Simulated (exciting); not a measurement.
## BePd: energy against volume and a worked fit

It takes space group Pm-3m (No. 221, cubic). Conventional cell: a = 2.813 Å, b = 2.813 Å, c = 2.813 Å, α = 90.00°, β = 90.00°, γ = 90.00°. Pd (site symmetry m-3m) has 8 Be at 2.44 Å as nearest neighbours. Around Be (site symmetry m-3m) lie 8 Pd at 2.44 Å.

The cell was scaled at fixed shape and fractions and run with exciting, all-electron LAPW+lo, shipped species files, valence relativity iora*; PBEsol, k mesh 9 × 9 × 9 on the cell of 2 atoms, fermi-dirac occupations of 0.05 eV, no spin polarisation, no spin-orbit coupling. Energies are those that the program minimises, any entropy of the smearing included. For a metal such a mesh isn't converged to the digits shown.

| V (Å³/atom) | energy over the lowest row (meV/atom) |
| --- | --- |
| 10.4618 | 14.82 |
| 10.6844 | 4.30 |
| 10.9070 | 0.00 |
| 11.1296 | 1.15 |
| 11.3522 | ? |
| 11.5748 | 17.90 |
| 11.7974 | 32.53 |

Question: Fit the third-order Birch-Murnaghan form, give V0, B0 and B′, and predict the energy left open.

Answer: With y = (V0/V)^(2/3), E = E0 + (9 V0 B0/16) [(y - 1)³ B′ + (y - 1)² (6 - 4y)]. Least squares through the rows shown give V0 = 10.9678 Å³/atom, E0 = -0.22 meV, B0 = 190.1 GPa (1 eV/Å³ = 160.218 GPa) and B′ = 4.26, with a largest miss of 0.03 meV. At V = 11.3522 the form with these constants gives 7.30 meV; the run gave 7.23 meV an atom.
